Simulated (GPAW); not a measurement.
The system is TiAl3.

```xyz
4
Lattice="2.8397 0.0000 0.0000 0.0000 4.6813 0.0000 0.0000 0.0000 4.9007" Properties=species:S:1:pos:R:3 pbc="T T T"
Ti    0.0000    2.3406    0.8131
Al    0.0000    0.0000    4.0965
Al    1.4198    0.0000    1.6217
Al    1.4198    2.3406    3.2701
```

The cell comes from a database or a generator and needn't be the stable form of this composition.

- Program: GPAW 26.7.0
- Task: relaxation of cell and atoms
- Functional: PBEsol
- Potentials or basis: PAW data sets generated in the run's folder for this functional
- Cutoff: 600 eV
- Basis: pw
- k mesh: 7 × 4 × 4
- Occupations: fermi-dirac, width 0.05 eV
- Spin: no spin polarisation

At the start: pressure -2.4 GPa; volume 16.29 Å³/atom.

**Question.** How do energy, volume and symmetry change on relaxing?

**Answer.** Over 9 steps the energy falls by 4.7 meV/atom and the volume is 15.87 Å³/atom (-2.6 %); space group Pmm2 (No. 25, to 0.05 Å).

The path:
```
step  energy change (eV)  largest force (eV/Å)  pressure (GPa)  volume (Å³)
   1              0.0000                0.0694           -2.44        65.15
   2             -0.0032                0.0579           -2.18        64.97
   3             -0.0162                0.0604            0.39        63.35
   4             -0.0166                0.0484            0.26        63.43
   5             -0.0180                0.0232           -0.03        63.58
   6             -0.0185                0.0417           -0.02        63.57
   7             -0.0185                0.0430            0.08        63.50
   8             -0.0186                0.0351            0.13        63.48
   9             -0.0187                0.0191            0.13        63.48
```

Final structure:
```cif
data_structure
_symmetry_space_group_name_H-M 'P 1'
_symmetry_Int_Tables_number 1
_cell_length_a 2.8479
_cell_length_b 4.5828
_cell_length_c 4.8637
_cell_angle_alpha 90.000
_cell_angle_beta 90.000
_cell_angle_gamma 90.000
_cell_volume 63.48
loop_
_atom_site_label
_atom_site_type_symbol
_atom_site_fract_x
_atom_site_fract_y
_atom_site_fract_z
_atom_site_occupancy
Ti1 Ti 0.00000 0.50000 0.16566 1
Al1 Al 0.00000 0.00000 0.83611 1
Al2 Al 0.50000 0.00000 0.32954 1
Al3 Al 0.50000 0.50000 0.66869 1
```

Caveat: the real-space grid changes only in steps as the cell moves.

Timing: the PBEsol cell relaxation behind this (4 atoms in its input) took 4.5 min of wall time on one thread of Arm Neoverse V1. The host was shared with other jobs.
